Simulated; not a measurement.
The system is NbCo2.

```
CELL_PARAMETERS angstrom
0.00000 3.38700 3.38700
3.38700 0.00000 3.38700
3.38700 3.38700 0.00000
ATOMIC_POSITIONS crystal
Nb 0.75000 0.75000 0.75000
Nb 0.50000 0.50000 0.50000
Co 0.12500 0.62500 0.12500
Co 0.12500 0.12500 0.62500
Co 0.62500 0.12500 0.12500
Co 0.12500 0.12500 0.12500
```

Base run:

```yaml
Program: an electronic-structure code
Functional: PBEsol
Potentials_or_basis: built-in PAW
Cutoff: "420 eV (not typed: the program's choice for these potentials)"
k_mesh: 7 × 7 × 7
Occupations: fermi-dirac, width 0.05 eV
Spin: no spin polarisation
```

Its results: band gap on the k mesh none (metal or under the smearing width); pressure -13.1 GPa.

Task: The run is repeated on the same cell with these changes: spin from no spin polarisation to collinear spin, ferrimagnetic start. What comes out?

Result: Band gap on the k mesh none (metal or under the smearing width); pressure -12.8 GPa; net moment 0.95 μB per cell; site moments Nb -0.03; Co +0.26 μB.

Caveats: the PAW data sets come from PBE, with cores solved anew for the run's functional, which leaves a small shift of forces and pressure; the starting moments weren't kept (some runs).

Timing: of two timed runs behind this (PBEsol single point; inputs of 6 atoms), the shorter took 2.1 s of wall time and the longer 24 s, on 2 threads of Intel Xeon 6975P-C (Granite Rapids). The hosts were shared with other jobs. The program was a development build.
